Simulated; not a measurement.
# One structure, 3 elements: VP2, NbP2, TaP2

Plane-wave DFT with scalar-relativistic PAW potentials, cutoff 420 eV, Γ-centred meshes chosen by cell and gap, Gaussian smearing with energies taken to zero width. Every cell was relaxed (cell and atoms) in a run of its own, within the symmetry of its start. Functional: PBE.

All members share space group C2/m and the same sites; only the element on one set of sites changes (V, Nb, Ta). Members needn't be the stable form of their composition. Energies over the elements, where given, are against the elements' standard states in the same functional (H₂, N₂, O₂ and halogens uncorrected, Hg as a solid). The first member:

Space group C2/m (No. 12). a = 8.456 Å, b = 3.107 Å, c = 7.172 Å, α = 90.00°, β = 119.19°, γ = 90.00°
```
atom site symmetry x y z
   V    4i m  0.1563  0.0000  0.6980
   P    4i m  0.3574  0.5000  0.9702
   P    4i m  0.1003  0.5000  0.4010
```

```tsv
compound	V (Å³/atom)	a (Å)	b (Å)	c (Å)	energy over elements (eV/atom)
VP2	13.71	8.456	3.107	7.172	-0.648
TaP2	16.04	8.895	3.288	7.541	-0.714
```

Q: Predict the member with Nb.

A: V (Å³/atom) 16.10, a (Å) 8.891, b (Å) 3.283, c (Å) 7.567, energy over elements (eV/atom) -0.729. Interpolating linearly in period between V and Ta would give 14.87 Å³/atom (7.6 % too small), with -0.681 eV/atom over the elements. Over the whole series the volume has no steady trend down the group (least for V); all are metallic on the mesh; binding against the elements is strongest for Nb. Ta is no larger than Nb here (16.04 against 16.10 Å³/atom), as one expects from the lanthanide contraction and relativistic shrinking of 6s.

Spin-orbit coupling is left out, which matters for the bands of heavy elements.

Time and hardware: 7 timed runs behind this took 4.7 s to 3.5 min of wall time each (median 5.6 s), on 1 to 2 threads of Intel Xeon Platinum 8375C (Ice Lake) or Intel Xeon at 2.6 GHz (Ice Lake), where recorded. Launch command of the longest: `dft run input.yaml --threads 1 --pin off --max-ram 2560MiB --backend cpu --events-out ev --progress --plain --runs-dir out`. Some hosts were shared with other jobs. The program was a development build.
